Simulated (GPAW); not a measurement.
Runs of GPAW 26.7.0 on BeTe. It takes space group F-43m (No. 216, cubic). Conventional cell: a = 5.540 Å, b = 5.540 Å, c = 5.540 Å, α = 90.00°, β = 90.00°, γ = 90.00°. Te (site symmetry -43m) has 4 Be at 2.40 Å as nearest neighbours. Be (site symmetry -43m) is surrounded by 4 Te at 2.40 Å. 

```tsv
task	level	potentials or basis	spin	cell	k mesh	smearing	eigensolver	optimizer	fmax	max steps	convergence	gap on the mesh (eV)	pressure (GPa)	relaxed volume (Å³/atom)
relaxation of cell and atoms	BLYP+D3(BJ)	PAW data sets generated in the run's folder for this functional, pw	off	relaxed	8 × 8 × 8	fermi-dirac 0.05 eV	davidson	BFGS	0.02 eV/Å	100	density=1e-05 forces=0.0001	2.16	0.0	(a)
relaxation of cell and atoms	LDA	the program's PAW data sets (release 1.2.1) made for this functional, pw	off	relaxed	8 × 8 × 8	fermi-dirac 0.05 eV	-	FIRE	0.01 eV/Å	100	density=1e-05 forces=0.0001	1.79	0.0	(b)
single point	PBE	GPAW PAW data sets (gpaw-data 1.2.1), pw	off	as given	8 × 8 × 8	gaussian 0.013 eV	-	-	-	-	-	1.86	4.4	-
relaxation of cell and atoms	PBE	GPAW PAW data sets (gpaw-data 1.2.1), pw	off	relaxed	8 × 8 × 8	fermi-dirac 0.05 eV	-	BFGS	0.01 eV/Å	40	density=1e-05 forces=0.0001	2.03	0.0	22.75
relaxation of cell and atoms	BLYP+D4	PAW data sets generated in the run's folder for this functional, pw	off	relaxed	8 × 8 × 8	fermi-dirac 0.05 eV	davidson	BFGS	0.05 eV/Å	100	density=1e-05 forces=0.0001	2.22	0.0	(c)
single point	PBE	GPAW PAW data sets (gpaw-data 1.2.1), pw	off	as given	8 × 8 × 8	gaussian 0.012 eV	-	-	-	-	-	1.86	4.4	-
band structure	PBE	GPAW PAW data sets (gpaw-data 1.2.1), pw	SOC, no magnetisation	as given	6 × 6 × 6	fermi-dirac 0.05 eV	-	-	-	-	-	1.52	4.5	-
single point	PBE	GPAW PAW data sets (gpaw-data 1.2.1), pw	off	as given	8 × 8 × 8	gaussian 0.029 eV	-	-	-	-	-	1.86	4.4	-
```

Alike in all rows: cutoff (eV) 800.

Estimate the missing entries.

(a) 21.40; (b) 21.45; (c) 21.92.

Caveats: spin-orbit coupling is left out, which moves the levels of the heavy elements (some runs); the real-space grid changes only in steps as the cell moves (some runs); spin-orbit coupling was added after a scalar SCF, so levels and gaps hold it while energy, forces, pressure and moments don't (some runs); this program's spin-orbit splittings come out too wide for heavy elements (some runs).

A k mesh can miss the band edges, and rows without SOC leave out spin-orbit coupling on Te.

Wall time of the runs with 2 atoms in the input: PBE single point (3 runs), 26 to 34 s each; PBE band structure, 68 s; BLYP+D3(BJ) cell relaxation, 80 s; LDA cell relaxation, 96 s; PBE cell relaxation, 2.1 min; BLYP+D4 cell relaxation, 2.3 min. They ran on one thread of AMD EPYC 7571. This isn't a like-for-like benchmark. The hosts were shared with other jobs, which can slow a run.
